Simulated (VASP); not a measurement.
Wanted: the native input for a VASP 6.6.1 run.

```yaml
Task: single point
Functional: LDA
Potentials_or_basis: VASP PAW LDA potentials, release 64 (Se, Ti_sv)
Cutoff: 750 eV
k_mesh: 11 × 11 × 6
Occupations: gaussian, width 0.02 eV
Spin: spin-orbit coupling, no magnetisation
Further_INCAR_settings: ALGO = Normal; EDIFF = 1e-08; NBANDS = 40
```

The structure of TiSe2 lies in POSCAR:

```
TiSe2
1.0
    3.5360000000      0.0000000000      0.0000000000
   -1.7680000000      3.0622658278      0.0000000000
    0.0000000000      0.0000000000      6.0040000000
Se Ti
2 1
Direct
    0.6666666667      0.3333333333      0.7448000000
    0.3333333333      0.6666666667      0.2552000000
    0.0000000000      0.0000000000      0.0000000000
```

One way to write it, as run:

INCAR

```
SYSTEM = TiSe2
  PREC = Accurate
  ENCUT = 750
  EDIFF = 1E-8
  ISMEAR = 0
  SIGMA = 0.02
  LREAL = .FALSE.
  LASPH = .TRUE.
  NELM = 100
  ALGO = Normal
  ISIF = 2
  LWAVE = .FALSE.
  LCHARG = .FALSE.
  LNONCOLLINEAR = .TRUE.
  MAGMOM = 0 0 0 0 0 0 0 0 0
  LORBIT = 11
  LSORBIT = .TRUE.
  GGA_COMPAT = .FALSE.
  LMAXMIX = 4
  GGA = CA
  NBANDS = 40
```

KPOINTS

```
regular mesh
0
G
  11 11 6
  0 0 0
```

Potentials or basis: VASP PAW LDA potentials, release 64 (Se, Ti_sv).

Launch:

```sh
$ cat potpaw_LDA.64/Se/POTCAR potpaw_LDA.64/Ti_sv/POTCAR > POTCAR
$ mpirun -np 1 vasp_ncl > vasp.out
```

Results of the run:

| Quantity | Value |
| --- | --- |
| Pressure | -4.5 GPa |
| Largest force | 0.254 eV/Å |
| Valence electrons inside the program's atomic spheres | Se 3.86; Ti 10.20 |

Wall time 13 min on 1 thread of Intel(R) Xeon(R) Platinum 8488C (Sapphire Rapids), on a shared host, peak memory 0.68 GiB.
